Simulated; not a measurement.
# Calculated ¹⁷⁶Lu nuclear quadrupole resonance for LuPO₄

Cell: a COD entry (listed for 1273 K), its atoms then relaxed with PBE in this cell.

Space group I4_1/amd:1 (No. 141); a = 6.8295, c = 5.9981 Å.

```csv
site,Wyckoff,site symmetry,x,y,z
Lu,4a,-4m2,0.0000,0.5000,0.2500
P,4b,-4m2,0.0000,0.0000,0.5000
O,16h,.m.,0.0000,0.1768,0.3372
```

One atom of each set is listed; the run and its k-mesh use a cell of 12 atoms with edges of 5.68, 5.68, 5.68 Å.

Method: Kohn–Sham DFT, PBE, plane waves and PAW, scalar-relativistic, 420 eV cutoff, Γ-centred 5×5×5 k-points, Fermi–Dirac smearing 0.02 eV.

¹⁷⁶Lu: I = 7, Q = 4970 mb (year-2017 value). Static lattice, zero field.

(1) The simulated lines lie at 3.94, 11.8, 19.7, 27.6, 35.5, 43.3, 51.2 MHz. What are |C_Q|, η and |V_zz| at Lu?

Answers

(1) The lines follow from diagonalising the quadrupole Hamiltonian. Here |C_Q| = 478 MHz, η = 0.00 and |V_zz| = 3.98 × 10²¹ V/m². The calculation gives V_zz negative; the lines don't show the sign. The site has 8 O at 2.27–2.36 Å.

An axis of threefold or higher order runs through Lu, so V_zz lies along it and η is zero.

Without spin–orbit coupling the gradients at and beside Lu can be off by some per cent, at some sites by more.

The relaxation (4 steps) took 51 s of wall time (51 s of CPU time) and 0.55 GiB at its peak, on 1 thread of Arm Neoverse V1 (aarch64; 8 cores open to the job, memory cap 2.5 GiB, no GPU), a shared host with a load of 0.6 a core.
